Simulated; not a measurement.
# Co: what a set of calculations says

**Experimental background.**

From a printed reference work, data compilation, for a bulk crystal of Co at 293.15 K: lattice constant a 2.5071 Å.

Plane-wave DFT with scalar-relativistic PAW potentials. The crystal relaxes under PBE to P6_3/mmc with a = 2.494 Å, c = 4.033 Å, 10.86 Å³/atom. Collinear spin; the largest site moment is 1.69 μB.

```
CELL_PARAMETERS angstrom
2.49358 0.00000 0.00000
-1.24679 2.15951 0.00000
0.00000 0.00000 4.03322
ATOMIC_POSITIONS crystal
Co 0.66667 0.33333 0.25000
Co 0.33333 0.66667 0.75000
```

Each line comes from a run of its own, at the level named and at that level's relaxed cell.

- Compression. PBE: B0 = 217 GPa, B' = 4.9.
- Surfaces. PBEsol: (001) Co 2.56 J/m², work function 5.13 eV.
- Under pressure. PBE: at 40 GPa the volume is 87.4 % of its rest value, relaxed within the start's symmetry (group found there: P6_3/mmc).

A measured lattice constant a of Co is 2.5071 Å (293.15 K; a printed reference work, data compilation); the calculated 2.494 Å misses it by -0.5 %.

All values are for 0 K without zero-point motion.

Cost: 18 of the runs behind this (inputs of 2 to 5 atoms) needed 30 s to 8.2 min of wall time each (median 58 s), on one thread of various Arm Neoverse and Intel Xeon processors. The hosts were shared, and the program was a development build.
